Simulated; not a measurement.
# NaMgF3: the band gap up the ladder of functionals

One table from this session's results is given with a row withheld; the runs are named, their logs left out.

Program: an electronic-structure code. PAW datasets, plane waves. (Simulation; spin polarisation is off.)

## The cell

The cell was relaxed beforehand with r2SCAN.

The symmetry is Pm-3m (No. 221, cubic); conventional cell a = 3.887 Å, 11.74 Å³ an atom. Near Na stand 12 F at 2.75 Å; near Mg stand 6 F at 1.94 Å; near F stand 2 Mg at 1.94 Å and 4 Na at 2.75 Å.

The structure in full:

```
Na Mg F
1.0
     3.88688    0.00000    0.00000
     0.00000    3.88688    0.00000
     0.00000    0.00000    3.88688
Na Mg F
1 1 3
Direct
  0.00000 0.00000 0.00000
  0.50000 0.50000 0.50000
  0.50000 0.50000 0.00000
  0.50000 0.00000 0.50000
  0.00000 0.50000 0.50000
```

Set-up of the first run:

The input, input.yaml:

```yaml
crystal:
  lattice:
    - [3.8868830493, 0.0, 0.0]
    - [0.0, 3.8868830493, 0.0]
    - [0.0, 0.0, 3.8868830493]
  atoms:
    - { symbol: Na, position: [0.0, 0.0, 0.0] }
    - { symbol: Mg, position: [0.5, 0.5, 0.5] }
    - { symbol: F, position: [0.5, 0.5, 0.0] }
    - { symbol: F, position: [0.5, 0.0, 0.5] }
    - { symbol: F, position: [0.0, 0.5, 0.5] }
kpoints:
  mp_grid: { grid: [6, 6, 6] }
  band_path:
    path:
      - [[0.0, 0.0, 0.0], [1.931745862468e-50, 0.5, 3.303297989611e-35], [0.5, 0.5, -2.477473492208e-35], [0.0, 0.0, 0.0], [0.5, 0.5, 0.5], [1.931745862468e-50, 0.5, 3.303297989611e-35]]
      - [[0.5, 0.5, 0.5], [0.5, 0.5, -2.477473492208e-35]]
    npoints: 10
hamiltonian:
  xc: pbe
scf:
  occupations: { method: fermi_dirac, width: 0.02 }
  n_extra_bands: 5
output:
  forces: true
  stress: true
  eigenvalues: true
```

The run is started by

```console
dft run input.yaml --threads 2 --pin off --max-ram 29491MiB --backend cpu --events-out ev --progress --plain --runs-dir out
```

Steps of the session up to this table: Band structure with PBE; r2SCAN at the same geometry; Single point with HSE06; PBE0; LDA at the same geometry; Single point with DDH-PBE0; Single point with Hartree-Fock.

One of the session's tables, all rows but one given; the rest of the session is left out.

| level | gap (eV) |
| --- | --- |
| PBE | 6.17 |
| r2SCAN | 7.07 |
| HSE06 | 8.35 |
| PBE0 | 9.12 |
| LDA | 5.86 |
| DDH-PBE0 | 12.34 |
| Hartree-Fock | ? |

Q: Estimate the row for Hartree-Fock from the others.

The run gave: gap (eV): 18.29. In the column «gap (eV)» it is the highest.

Meshes: PBE 6×6×6, r2SCAN 6×6×6, HSE06 4×4×4, PBE0 4×4×4, LDA 6×6×6, DDH-PBE0 4×4×4, Hartree-Fock 4×4×4

What this shows: LDA gives the least gap, 5.86 eV, and Hartree-Fock the largest, 18.29 eV. Against HSE06, PBE is short by 2.18 eV, at 74 % of it, and r2SCAN 85 %. PBE0 lies 0.77 eV above HSE06, which differs from it by screening the long-range exchange.

To keep in mind: Warnings in the runs' records: stress scf threshold loose, stress exchange threshold loose.

Time and hardware: 7 timed runs behind this (inputs of 5 atoms) needed 1.4 to 90 s of wall time each (median 64 s), on 2 threads of AMD EPYC 7R13 (Zen 3), plus one NVIDIA H100 GPU for 4 of the runs. For example: LDA single point, 1.4 s on 2 threads; PBE band structure, 1.9 s on 2 threads; r2SCAN single point, 2.6 s on 2 threads; PBE0 single point, 64 s on one NVIDIA H100 GPU, with 2 threads; HSE06 single point, 71 s on one NVIDIA H100 GPU, with 2 threads. The times give a sense of scale, and aren't a controlled comparison. The hosts were shared with other jobs. The program was a development build.
